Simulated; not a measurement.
**Ba₂Cd: what symmetry allows forces and stress to be**

```xyz
3
Lattice="-2.1614 2.1637 7.5805 2.1614 -2.1637 7.5805 2.1614 2.1637 -7.5805" Properties=species:S:1:pos:R:3 pbc="T T T"
Ba    0.0000   -0.0474    5.4451
Ba    0.0000   -0.0474    9.7159
Cd    0.0000    0.0947    0.0000
```

Computed with DFT PBE, scalar-relativistic, plane waves, PAW.

Cutoff 420 eV; k points 12×12×12 on the computed 3-atom cell (Γ-centred); Gaussian smearing, width 0.10 eV; no spin polarisation.

This distorted cell has space group Imm2, with 4 operations.

Q: Without a calculation: in which directions can each atom feel a force?

A: A force must be left unchanged by every operation that keeps its atom in place, so it lies in the space that those operations leave fixed. Atoms that the group maps onto each other feel forces of one size.
| atom | site symmetry | operations at the site | equivalent to atom | allowed force (Cartesian) |
| --- | --- | --- | --- | --- |
| Ba1 | m.. | 2 | 1 | in the plane normal to (1.00, 0.00, 0.00) |
| Ba2 | m.. | 2 | 1 | in the plane normal to (1.00, 0.00, 0.00) |
| Cd3 | mm2 | 4 | 3 | along (0.00, 1.00, 0.00) |

That leaves 3 independent force components of 9, tied by 1 condition that the forces sum to zero, so 2 remain. A relaxation in this cell that keeps the symmetry moves the atoms in these directions alone.

Q: And the stress tensor?

A: It must be invariant under the point group, which leaves 3 independent components: yz, xz, xy vanish.

Q: Do the computed values obey this?

A: Yes. Forces (eV/Å):
```
Ba1  0.000  0.102  0.359
Ba2  0.000  0.102 -0.359
Cd3  0.000 -0.204  0.000
```

Stress (GPa, compression positive, xx yy zz yz xz xy): -0.14 -0.20 -0.24 0.00 0.00 0.00. The program imposes the same operations on density, forces and stress, so this confirms the analysis and is no independent test of the calculation.

Cost: the PBE single point behind this (3 atoms in its input) took 72 s (wall time) on one thread (processor not recorded). The program was a development build.
